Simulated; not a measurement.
# SnO2 — electric field gradients

The cell is a computed structure from the Materials Project (it need not be an observed phase).

```cif
data_SnO2
_symmetry_space_group_name_H-M 'Pnma'
_symmetry_Int_Tables_number 62
_cell_length_a 9.3347
_cell_length_b 3.2246
_cell_length_c 11.3536
_cell_angle_alpha 90.000
_cell_angle_beta 90.000
_cell_angle_gamma 90.000
loop_
_atom_site_label
_atom_site_type_symbol
_atom_site_symmetry_multiplicity
_atom_site_Wyckoff_symbol
_atom_site_fract_x
_atom_site_fract_y
_atom_site_fract_z
Sn1 Sn 4 c 0.4126 0.7500 0.6027
Sn5 Sn 4 c 0.5524 0.2500 0.8830
O9 O 4 c 0.9210 0.7500 0.5712
O13 O 4 c 0.0336 0.7500 0.2139
O17 O 4 c 0.6157 0.7500 0.5131
O21 O 4 c 0.8046 0.2500 0.3522
```

One atom of each set is listed.

All values are calculated (DFT, PBE, plane waves and PAW (field gradients read without the response of the frozen cores, which leaves them typically 4 to 6 % off), scalar-relativistic, 420 eV cutoff, Γ-centred 3×6×2 k-points, Fermi–Dirac smearing 0.02 eV), not measured.

V_zz is the principal component of the electric field gradient with the largest magnitude, η = (V_xx − V_yy)/V_zz and C_Q = eQV_zz/h.

¹⁷O: I = 5/2, Q = -25.58 mb. Nuclear quadrupole moments: year-2017 set (Pyykkö).

(1) Give the quadrupolar parameters of the distinct sites.

Results:

(1) 

```tsv
site	atoms	first shell	V_xx, V_yy, V_zz (10²¹ V/m²)	η	C_Q (MHz)
Sn1	4	6 O at 2.09–2.15 Å	0.38, 5.62, -6.00	0.87	–
Sn5	4	6 O at 2.08–2.15 Å	0.63, 5.56, -6.19	0.80	–
O9	4	3 Sn at 2.09–2.15 Å	3.37, 3.56, -6.93	0.03	4.29
O13	4	3 Sn at 2.08–2.11 Å	5.37, 6.49, -11.86	0.09	7.34
O17	4	3 Sn at 2.10–2.15 Å	3.33, 3.75, -7.09	0.06	4.38
O21	4	3 Sn at 2.09–2.12 Å	5.08, 6.00, -11.08	0.08	6.85
```

At O9, O13, O17 and O21 V_zz stands upright on the plane through its three neighbours (within 6°) in each case.

Sn has no stable isotope with a ground-state quadrupole moment in the table, so no C_Q is given.

Without spin–orbit coupling (the program notes it for Sn) the gradients can shift by some per cent, and by up to a factor of two, as the program warns.

Time and hardware: the run behind this (24 atoms in its input) took 41 s of wall time on one thread of Intel Xeon Platinum 8488C (Sapphire Rapids), with a peak memory of 0.89 GiB. The command was `dft run input.yaml --threads 1 --pin off --max-ram 3072MiB --backend cpu --events-out ev --progress --plain --runs-dir out`. The host was shared, and the program was a development build.
